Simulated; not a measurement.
**FeAgO2 (R-3m): energies of magnetic orders**

An exercise on one series of results from a longer session: the logs are not shown, and one member is left open.

Computed with an electronic-structure code (DFT PBE+U (U_eff = 4 eV on Fe 3d), scalar-relativistic, plane waves, PAW, unless a step's input says otherwise).

## Starting point

Symmetry: R-3m, No. 166, trigonal system. Conventional cell: a = 3.101 Å, b = 3.101 Å, c = 18.794 Å, α = 90.00°, β = 90.00°, γ = 120.00°. Fe (site symmetry -3m) has 6 O at 2.07 Å as nearest neighbours. Ag (site symmetry -3m) has 2 O at 2.10 Å as nearest neighbours. O (site symmetry 3m) has 3 Fe at 2.07 Å and 1 Ag at 2.10 Å as nearest neighbours.

As a file:

```xyz
4
Lattice="1.5505 0.8952 6.2647 -1.5505 0.8952 6.2647 0.0000 -1.7903 6.2647" Properties=species:S:1:pos:R:3 pbc="T T T"
Fe    0.0000    0.0000    9.3971
Ag    0.0000    0.0000    0.0000
O     0.0000    0.0000    2.0974
O     0.0000    0.0000   16.6967
```

An earlier run at PBE+U (U_eff = 4 eV on Fe 3d) left this cell at 13.042 Å³/atom and -0.02 GPa (6×6×6 mesh).

Set-up of the first run:

input.yaml reads:

```yaml
crystal:
  lattice:
    - [1.5504622886, -0.8951598197, 12.5294230546]
    - [0.0, 1.7903196394, 12.5294230546]
    - [-1.5504622886, -0.8951598197, 12.5294230546]
  atoms:
    - { symbol: Fe, position: [0.25, 0.25, 0.25], spin: 5.0 }
    - { symbol: Ag, position: [0.0, 0.0, 0.0] }
    - { symbol: O, position: [0.0557992977, 0.0557992977, 0.0557992977] }
    - { symbol: O, position: [0.4442007023, 0.4442007023, 0.4442007023] }
    - { symbol: Fe, position: [0.75, 0.75, 0.75], spin: -5.0 }
    - { symbol: Ag, position: [0.5, 0.5, 0.5] }
    - { symbol: O, position: [0.5557992977, 0.5557992977, 0.5557992977] }
    - { symbol: O, position: [0.9442007023, 0.9442007023, 0.9442007023] }
basis:
  ecutwfc: 300
  ecutrho_ratio: 4
kpoints:
  mp_grid: { grid: [5, 5, 5] }
hamiltonian:
  xc: pbe
  hubbard: { sites: [{ species: Fe, l: d, u_eff: 4.0 }] }
scf:
  occupations: { method: gaussian, width: 0.05 }
output:
  forces: true
  stress: true
  eigenvalues: true
  populations: true
  hubbard: { sites: [{ species: Fe, l: d }] }
magnetization:
  spin_polarized: true
```

The run is started by

```console
dft run input.yaml --threads 2 --pin off --max-ram 5120MiB --backend cpu --events-out ev --progress --plain --runs-dir out
```

Among the steps run: Coarse mesh, to find the state of the open shells; Antiferromagnetic, propagation vector (0, 0, 3/2); Antiferromagnetic, propagation vector (0, -1/2, 1/2); Antiferromagnetic, propagation vector (-1/2, 0, 1).

One of the session's tables, all rows but one given; the rest of the session is left out.

| order | above the lowest (meV/atom) | largest moment (μB) | pressure (GPa) | gap on the mesh (eV) |
| --- | --- | --- | --- | --- |
| ferromagnetic | ? | ? | ? | ? |
| antiferromagnetic, propagation vector (0, 0, 3/2) | 3.5 | 3.96 | -0.1 | 1.29 |
| antiferromagnetic, propagation vector (0, -1/2, 1/2) | 0.0 | 3.95 | -0.4 | 1.14 |
| antiferromagnetic, propagation vector (-1/2, 0, 1) | 1.6 | 3.95 | -0.3 | 1.14 |

Q: Estimate the row for ferromagnetic from the others.

**Answer.** above the lowest (meV/atom): 5.2; largest moment (μB): 3.97; pressure (GPa): 0.0; gap on the mesh (eV): 1.02. In the column «above the lowest (meV/atom)» it is the highest.

The first row is the run of the earlier session that started with parallel moments (-3300.3017 eV/atom).

Limits of these values: Only these orders were tried, at zero temperature; the one found in experiment may not be among them. Warnings in the runs' records: cutoff below recommended, given moment on shells.

Run times: 6 of the runs behind this (inputs of 4 to 8 atoms) took 13 s to 5.5 min of wall time each (median 19 s), on 2 threads of Intel Xeon at 2.5 GHz (Skylake/Cascade Lake). The hosts were shared with other jobs. The program was a development build.
